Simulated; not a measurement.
Runs of the program on NbRu. It takes space group Pm-3m (No. 221, cubic). The conventional cell has a = 3.184 Å, b = 3.184 Å, c = 3.184 Å, α = 90.00°, β = 90.00°, γ = 90.00°. Ru (site symmetry m-3m) is surrounded by 8 Nb at 2.76 Å. Nb (site symmetry m-3m) is surrounded by 8 Ru at 2.76 Å.

```tsv
level	cutoff (eV)	gap on the mesh (eV)	pressure (GPa)
PBEsol	420	none	-10.2
HSE06	420	none	(a)
r2SCAN	500	none	-5.9
PBE0	420	none	-9.7
LDA	420	none	(b)
r2SCAN0	500	none	-11.1
```

Alike in all rows: task projected density of states; potentials or basis built-in PAW; no spin polarisation; cell as given; k mesh 5 × 5 × 5; smearing fermi-dirac 0.05 eV; the mesh is coarse, so values aren't converged.

Q: Estimate the missing entries.

A: (a) -9.8; (b) -14.8.

Caveats: all runs use coarse meshes; the PAW data sets come from PBE, with cores solved anew for the run's functional, which leaves a small shift of forces and pressure; the density of states is complete only up to the lowest level of the last band computed; the thresholds are loose for stress (some runs).

A k mesh can miss the band edges, and the runs leave out spin-orbit coupling on Nb, Ru.

A gap of «none» marks a metal or a gap under the smearing width.

Run times: 6 timed runs behind this (inputs of 2 atoms) took 1.1 to 26 s of wall time each (median 9.2 s), on 2 threads of Arm Neoverse V1. Launch command: `dft run input.yaml --threads 2 --pin off --max-ram 5632MiB --backend cpu --events-out ev --progress --plain --runs-dir out`. The hosts were shared with other jobs. The program was a development build.
